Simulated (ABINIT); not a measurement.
# Al2O3 (P-3m1) in ABINIT: reference runs

Reference runs on Al2O3: the cell as given and a disturbed copy.

All numbers are computed with ABINIT 10.8.3 (patched build); they aren't measurements. Logs are shortened: lines on timing, memory, paths and dates and some standing lists are left out, and cuts for length are marked. The log counts tension as positive stress, the text compression.

**1. Starting point**

Symmetry: P-3m1, No. 164, trigonal system. Conventional cell: a = 3.017 Å, b = 3.017 Å, c = 7.575 Å, α = 90.00°, β = 90.00°, γ = 120.00°. Around Al (site symmetry 3m) lie 4 O at 1.68 to 1.84 Å. Around O (site symmetry -3m) lie 2 Al at 1.68 Å. O (site symmetry 3m) has 3 Al at 1.84 Å as nearest neighbours.

Measurements of this composition are mostly on another form, of space group No. 167.

**2. Single point, PBE**

The input, run.abi:

```
# Pseudopotentials
pp_dirpath "./"
pseudos "Al.GGA_PBE-JTH.xml, O.GGA_PBE-JTH.xml"

# Structure
structure "poscar:POSCAR"
natom 5

# Plane-wave basis
ecut 23.0
pawecutdg 45.0
pawxcdev 0

# k points
kptopt 1
ngkpt 10 10 4
nshiftk 1
shiftk 0.0 0.0 0.0

# Exchange and correlation
ixc 11

# Bands and occupations
nband 16
occopt 3
tsmear 0.00183747

# SCF cycle
nstep 100
tolvrs 1.0e-9

# Output
iomode 3
prtwf 0
prteig 0
prtebands 0
enunit 1
prtden 1
prtvha 1
prtvclmb 1
prtpot 1
```

The input, POSCAR:

```
Al2O3
1.0
    3.0174825440      0.0000000000      0.0000000000
   -1.5087412720      2.6132165386      0.0000000000
    0.0000000000      0.0000000000      7.5746360022
Al O
2 3
Direct
    0.0000000000      0.0000000000      0.7220490000  Al
    0.0000000000      0.0000000000      0.2779510000  Al
    0.0000000000      0.0000000000      0.5000000000  O
    0.6666666667      0.3333333333      0.8005460000  O
    0.3333333333      0.6666666667      0.1994540000  O
```

Potentials or basis: JTH PAW PBE v2.0.

Run with:

```sh
$ abinit run.abi > log 2>&1
```

run.abo:

```text
.Version 10.8.3 of ABINIT
 Symmetries : space group P-3 m 1 (#164); Bravais hP (primitive hexag.)
================================================================================
 Values of the parameters that define the memory need of the present run
     intxc =       0    ionmov =       0      iscf =      17    lmnmax =       8
     lnmax =       4     mgfft =      64  mpssoang =       2    mqgrid =    4323
     natom =       5  nloc_mem =       2    nspden =       1   nspinor =       1
    nsppol =       1      nsym =      12    n1xccc =       1    ntypat =       2
    occopt =       3   xclevel =       2
       mpw =        2144          nfft =       46656          nkpt =          50
 PAW method is used; the additional fine FFT grid is defined by:
   mgfftf=        90    nfftf =    116640
================================================================================
================================================================================

--------------------------------------------------------------------------------
------------- Echo of variables that govern the present computation ------------
--------------------------------------------------------------------------------
 -outvars: echo values of preprocessed input variables --------
            acell      1.0000000000E+00  1.0000000000E+00  1.0000000000E+00 Bohr
              amu      2.69815390E+01  1.59994000E+01
             ecut      2.30000000E+01 Hartree
           enunit           1
              ixc          11
         kptrlatt       10    0    0      0   10    0      0    0    4
          kptrlen      5.70221560E+01
            natom           5
            nband          16
            ngfft          27      27      64
          ngfftdg          36      36      90
             nkpt          50
            nstep         100
             nsym          12
           ntypat           2
           occopt           3
        pawecutdg      4.50000000E+01 Hartree
         pawxcdev           0
        prtebands           0
           prteig           0
           prtpot           1
         prtvclmb           1
           prtvha           1
            prtwf           0
            rprim      5.7022155979E+00  0.0000000000E+00  0.0000000000E+00
                      -2.8511077989E+00  4.9382635656E+00  0.0000000000E+00
                       0.0000000000E+00  0.0000000000E+00  1.4313987548E+01
          spgroup         164
           tolvrs      1.00000000E-09
           tsmear      1.83747000E-03 Hartree
            typat      1  1  2  2  2
           useylm           1
           xangst      0.0000000000E+00  0.0000000000E+00  5.4692583508E+00
                       0.0000000000E+00  0.0000000000E+00  2.1053776514E+00
                       0.0000000000E+00  0.0000000000E+00  3.7873180011E+00
                       1.5087412720E+00  8.7107217953E-01  6.0638445530E+00
                       5.0043455448E-18  1.7421443591E+00  1.5107914492E+00
            xcart      0.0000000000E+00  0.0000000000E+00  1.0335400395E+01
                       0.0000000000E+00  0.0000000000E+00  3.9785871528E+00
                       0.0000000000E+00  0.0000000000E+00  7.1569937738E+00
                       2.8511077989E+00  1.6460878552E+00  1.1459005475E+01
                       9.4568425190E-18  3.2921757104E+00  2.8549820723E+00
             xred      0.0000000000E+00  0.0000000000E+00  7.2204900000E-01
                       0.0000000000E+00  0.0000000000E+00  2.7795100000E-01
                       0.0000000000E+00  0.0000000000E+00  5.0000000000E-01
                       6.6666666667E-01  3.3333333333E-01  8.0054600000E-01
                       3.3333333333E-01  6.6666666667E-01  1.9945400000E-01
            znucl       13.00000    8.00000

================================================================================

 chkinp: Checking input parameters for consistency.

================================================================================
== DATASET  1 ==================================================================

--- !DatasetInfo
iteration_state: {dtset: 1, }
dimensions: {natom: 5, nkpt: 50, mband: 16, nsppol: 1, nspinor: 1, nspden: 1, mpw: 2144, }
cutoff_energies: {ecut:  23.0, pawecutdg:  45.0, }
electrons: {nelect:   2.40000000E+01, charge:   0.00000000E+00, occopt:   3.00000000E+00, tsmear:   1.83747000E-03, }
meta: {optdriver: 0, ionmov: 0, optcell: 0, iscf: 17, paral_kgb: 0, }
...

 Exchange-correlation functional for the present dataset will be:
  GGA: Perdew-Burke-Ernzerhof functional - ixc=11
  J.P.Perdew, K.Burke, M.Ernzerhof, PRL 77, 3865 (1996)

 Real(R)+Recip(G) space primitive vectors, cartesian coordinates (Bohr,Bohr^-1):
 R(1)=  5.7022156  0.0000000  0.0000000  G(1)=  0.1753704  0.1012502  0.0000000
 R(2)= -2.8511078  4.9382636  0.0000000  G(2)=  0.0000000  0.2025003  0.0000000
 R(3)=  0.0000000  0.0000000 14.3139875  G(3)=  0.0000000  0.0000000  0.0698617
[... 100 lines left out ...]
...

 Integrated electronic density in atomic spheres:
 ------------------------------------------------
 Atom  Sphere_radius  Integrated_density
    1        1.90363          0.92184986
    2        1.90363          0.92184986
    3        1.41465          4.67315240
    4        1.41465          4.64259323
    5        1.41465          4.64259323

================================================================================

 ----iterations are completed or convergence reached----

 Mean square residual over all n,k,spin=   58.545E-09; max=  24.952E-06
 reduced coordinates (array xred) for    5 atoms
       0.000000000000      0.000000000000      0.722049000000
       0.000000000000      0.000000000000      0.277951000000
       0.000000000000      0.000000000000      0.500000000000
       0.666666666667      0.333333333333      0.800546000000
       0.333333333333      0.666666666667      0.199454000000
 rms dE/dt=  6.0654E-03; max dE/dt=  1.6605E-02; dE/dt below (all hartree)
    1       0.000000000000      0.000000000000      0.000458059621
    2      -0.000000000000      0.000000000000     -0.000458059621
    3       0.000000000000      0.000000000000      0.000000000000
    4       0.000000000000     -0.000000000000      0.016604551629
    5      -0.000000000000     -0.000000000000     -0.016604551629

 cartesian coordinates (angstrom) at end:
    1      0.00000000000000     0.00000000000000     5.46925835075251
    2      0.00000000000000     0.00000000000000     2.10537765144749
    3      0.00000000000000     0.00000000000000     3.78731800110000
    4      1.50874127200000     0.87107217953333     6.06384455301720
    5      0.00000000000000     1.74214435906667     1.51079144918280

 cartesian forces (hartree/bohr) at end:
    1     -0.00000000000000    -0.00000000000000    -0.00003200083972
    2      0.00000000000000    -0.00000000000000     0.00003200083972
    3     -0.00000000000000    -0.00000000000000    -0.00000000000000
    4     -0.00000000000000     0.00000000000000    -0.00116002278010
    5      0.00000000000000     0.00000000000000     0.00116002278010
 frms,max,avg= 4.2374157E-04 1.1600228E-03   0.000E+00  0.000E+00  0.000E+00 h/b

 cartesian forces (eV/Angstrom) at end:
    1     -0.00000000000000    -0.00000000000000    -0.00164554934075
    2      0.00000000000000    -0.00000000000000     0.00164554934075
    3     -0.00000000000000    -0.00000000000000    -0.00000000000000
    4     -0.00000000000000     0.00000000000000    -0.05965076971261
    5      0.00000000000000     0.00000000000000     0.05965076971261
 frms,max,avg= 2.1789668E-02 5.9650770E-02   0.000E+00  0.000E+00  0.000E+00 e/A
 length scales=  1.000000000000  1.000000000000  1.000000000000 bohr
              =  0.529177210544  0.529177210544  0.529177210544 angstroms
 Fermi (or HOMO) energy (eV) =   5.76839   Average Vxc (eV)=  -9.47671
 Eigenvalues (   eV  ) for nkpt=  50  k points:
 kpt#   1, nband= 16, wtk=  0.00250, kpt=  0.0000  0.0000  0.0000 (reduced coord)
 -15.07638  -14.88647  -12.31441   -1.28829    0.05867    0.82686    0.82686    0.84084
   0.84084    2.21581    4.55710    4.55710    6.83560    8.82786   11.90678   15.08453
 prteigrs : prtvol=0 or 1, do not print more k-points.

--- !EnergyTerms
iteration_state     : {dtset: 1, }
comment             : Components of total free energy in Hartree
kinetic             :  2.49777434923837E+01
hartree             :  1.81477852608184E+01
xc                  : -1.11582120427581E+01
Ewald energy        : -3.59858028666929E+01
psp_core            :  3.85331620925178E-01
local_psp           : -5.38563777959277E+01
PAW spherical_terms :  4.56000147271708E+00
internal            : -5.29295308585344E+01
'-kT*entropy'       : -2.43582237878345E-13
total_energy        : -5.29295308585347E+01
total_energy_eV     : -1.44028590801016E+03
...

--- !EnergyTermsDC
iteration_state     : {dtset: 1, }
comment             : '"Double-counting" decomposition of free energy'
band_energy         : -2.51995510675173E+00
Ewald energy        : -3.59858028666929E+01
psp_core            :  3.85331620925178E-01
xc_dc               : -1.53916538679508E+01
PAW spherical_terms :  5.82548683341699E-01
internal            : -5.29295315371286E+01
'-kT*entropy'       : -2.43582237878345E-13
total_energy_dc     : -5.29295315371288E+01
total_energy_dc_eV  : -1.44028592647564E+03
...

--- !EnergyTermsWithPAWCore
iteration_state     : {dtset: 1, }
comment             : 'Components of total free energy, including PAW core contributions'
Total energy        : -7.11700169328935E+02
Total energy DC     : -7.11700170007529E+02
Total energy (eV)   : -1.93663481989397E+04
Total energy DC (eV): -1.93663482174052E+04
...

 Cartesian components of stress tensor (hartree/bohr^3)
  sigma(1 1)=  1.42262103E-05  sigma(3 2)=  0.00000000E+00
  sigma(2 2)=  1.42262103E-05  sigma(3 1)=  0.00000000E+00
  sigma(3 3)= -2.69441162E-05  sigma(2 1)=  0.00000000E+00

-Cartesian components of stress tensor (GPa)         [Pressure= -1.4792E-02 GPa]
- sigma(1 1)=  4.18549558E-01  sigma(3 2)=  0.00000000E+00
- sigma(2 2)=  4.18549557E-01  sigma(3 1)=  0.00000000E+00
- sigma(3 3)= -7.92723266E-01  sigma(2 1)=  0.00000000E+00

== END DATASET(S) ==============================================================
================================================================================

 -outvars: echo values of variables after computation  --------
            acell      1.0000000000E+00  1.0000000000E+00  1.0000000000E+00 Bohr
           etotal     -5.2929531537E+01
            fcart     -9.9164173497E-29 -2.6990446495E-28 -3.2000839725E-05
                       6.6109448998E-29 -1.1995753998E-28  3.2000839725E-05
                      -5.1943138498E-29 -5.1799846808E-29 -0.0000000000E+00
                      -5.1943138498E-29  1.6630477133E-28 -1.1600227801E-03
                       1.3694100150E-28  2.7535708040E-28  1.1600227801E-03
            rprim      5.7022155979E+00  0.0000000000E+00  0.0000000000E+00
                      -2.8511077989E+00  4.9382635656E+00  0.0000000000E+00
                       0.0000000000E+00  0.0000000000E+00  1.4313987548E+01
           strten      1.4226210305E-05  1.4226210290E-05 -2.6944116157E-05
                       0.0000000000E+00  0.0000000000E+00  0.0000000000E+00
           xangst      0.0000000000E+00  0.0000000000E+00  5.4692583508E+00
                       0.0000000000E+00  0.0000000000E+00  2.1053776514E+00
                       0.0000000000E+00  0.0000000000E+00  3.7873180011E+00
                       1.5087412720E+00  8.7107217953E-01  6.0638445530E+00
                       5.0043455448E-18  1.7421443591E+00  1.5107914492E+00
             xred      0.0000000000E+00  0.0000000000E+00  7.2204900000E-01
                       0.0000000000E+00  0.0000000000E+00  2.7795100000E-01
                       0.0000000000E+00  0.0000000000E+00  5.0000000000E-01
                       6.6666666667E-01  3.3333333333E-01  8.0054600000E-01
                       3.3333333333E-01  6.6666666667E-01  1.9945400000E-01
 Calculation completed.
```

Wall time 86 s (1 thread of Arm Neoverse V1, shared host); peak memory 0.16 GiB.

Results:

| Item | Value |
| --- | --- |
| Free energy | -1440.2859 eV |
| Pressure | 0.0 GPa |
| Largest force | 0.060 eV/Å |
| Band gap on the k mesh | 2.28 eV, direct |

Forces in eV/Å, atoms in the order of the input:
```
Al   0.000  0.000 -0.002
Al   0.000  0.000  0.002
O    0.000  0.000  0.000
O    0.000  0.000 -0.060
O    0.000  0.000  0.060
```

Caveat: the atomic spheres overlap. A k mesh can miss the band edges.

**3. Single point, PBE (atoms moved at random, drawn with an rms of 0.05 Å)**

The input, run.abi:

```
# Pseudopotentials
pp_dirpath "./"
pseudos "Al.GGA_PBE-JTH.xml, O.GGA_PBE-JTH.xml"

# Structure
acell 3*1.0 Angstrom
rprim
     3.0174825440     0.0000000000     0.0000000000
    -1.5087412720     2.6132165386     0.0000000000
     0.0000000000     0.0000000000     7.5746360022
ntypat 2
znucl 13 8
natom 5
typat 1 1 2 2 2
xred
     0.0009790000    -0.0001850000     0.7170710000
     0.0085840000     0.0097380000     0.2834640000
     0.0001340000    -0.0061260000     0.5013370000
     0.6881470000     0.3321920000     0.8015020000
     0.3290910000     0.6670400000     0.1962720000
chkprim 0
chksymtnons 0
tolsym 1.0e-6

# Plane-wave basis
ecut 23.0
pawecutdg 45.0
pawxcdev 0
pawovlp 30

# k points
kptopt 1
ngkpt 10 10 4
nshiftk 1
shiftk 0.0 0.0 0.0

# Exchange and correlation
ixc 11

# Bands and occupations
nband 16
occopt 3
tsmear 0.05 eV

# SCF cycle
nstep 100
tolvrs 1.0e-9

# Output
iomode 3
prtwf 0
prtden 0
prteig 0
prtebands 0
enunit 2
```

Potentials or basis: JTH PAW PBE v2.0.

Run with:

```sh
$ abinit run.abi > log 2>&1
```

Wall time 5.1 min (1 thread of Arm Neoverse V1, shared host); peak memory 0.26 GiB.

Results (log left out):

| Quantity | Value |
| --- | --- |
| Free energy | -1440.1541 eV |
| Pressure | 1.9 GPa |
| Largest force | 2.423 eV/Å |
| Band gap on the k mesh | 2.96 eV, direct |

Forces on the atoms (eV/Å):
```
Al   0.748 -0.109  2.302
Al  -0.244 -0.241 -1.937
O    0.026 -0.036 -0.663
O   -0.796  0.122 -0.604
O    0.266  0.265  0.902
```

Stress tensor (GPa, compression positive):
```
-2.65 -1.60 -2.07
-1.60 -2.31 -0.29
-2.07 -0.29 10.80
```

Levels at points of the mesh, in eV from the valence-band top:
| k point | band 10 | band 11 | band 12 | band 13 | band 14 | band 15 |
| --- | --- | --- | --- | --- | --- | --- |
| (0.00, 0.00, 0.00) | -1.79 | -0.02 | 0.00 | 2.96 | 4.89 | 7.90 |
| (0.50, 0.00, 0.00) | -2.38 | -1.39 | -0.47 | 5.18 | 6.87 | 8.82 |
| (0.00, 0.50, 0.00) | -2.36 | -1.37 | -0.47 | 5.17 | 6.81 | 8.83 |
| (0.50, 0.50, 0.00) | -2.35 | -1.37 | -0.48 | 5.18 | 6.77 | 8.87 |
| (0.00, 0.00, 0.50) | -2.56 | -0.02 | 0.00 | 3.87 | 3.98 | 8.49 |
| (0.50, 0.00, 0.50) | -2.56 | -1.32 | -0.47 | 5.55 | 6.37 | 8.61 |
| (0.00, 0.50, 0.50) | -2.58 | -1.26 | -0.47 | 5.52 | 6.34 | 8.59 |
| (0.50, 0.50, 0.50) | -2.61 | -1.23 | -0.47 | 5.50 | 6.34 | 8.59 |

Caveat: the atomic spheres overlap. A k mesh can miss the band edges.
